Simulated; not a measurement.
Level of theory: DFT PBE, scalar-relativistic, plane waves, PAW.

Cutoff 420 eV; k points 6×6×6 on the computed 6-atom cell (Γ-centred); Gaussian smearing, width 0.02 eV; no spin polarisation.

```yaml
crystal:
  lattice:
    - [-2.83021, 5.31562, 2.83491]
    - [2.83021, -5.31562, 2.83491]
    - [2.83021, 5.31562, -2.83491]
  atoms:
    - { symbol: Be, position: [0.25000, 0.25000, 0.00000] }
    - { symbol: Be, position: [0.75000, 0.75000, 0.00000] }
    - { symbol: Br, position: [0.11811, 0.22131, 0.33942] }
    - { symbol: Br, position: [0.88189, 0.77869, 0.66058] }
    - { symbol: Br, position: [0.38189, 0.72131, 0.10320] }
    - { symbol: Br, position: [0.61811, 0.27869, 0.89680] }
```

Problem. Is this geometry at equilibrium? Which atom feels the largest force?

Solution. It isn't. Atom 3 (Br) feels (-0.66, -0.66, 0.00) eV/Å, 0.934 eV/Å in size, and symmetry-related atoms feel the same size.

Problem. Give all forces and the stress.

Solution.
```csv
atom,Fx,Fy,Fz
Be1,0.000,0.000,0.000
Be2,0.000,0.000,0.000
Br3,-0.658,-0.662,0.000
Br4,0.658,0.662,0.000
Br5,-0.658,0.662,0.000
Br6,0.658,-0.662,0.000
```
Stress (GPa, compression positive):
```
-2.04  0.00  0.00
 0.00 -2.04  0.00
 0.00  0.00 -2.67
```

The cell holds chains, and where no dispersion correction was added their binding is poorly described.

Run time: the PBE single point behind this (6 atoms in its input) took 20 s on one thread (processor not recorded). Launch command: `dft run input.yaml --threads 1 --pin off --max-ram 1331MiB --backend cpu --events-out ev --progress --plain --runs-dir out`. The program was a development build.
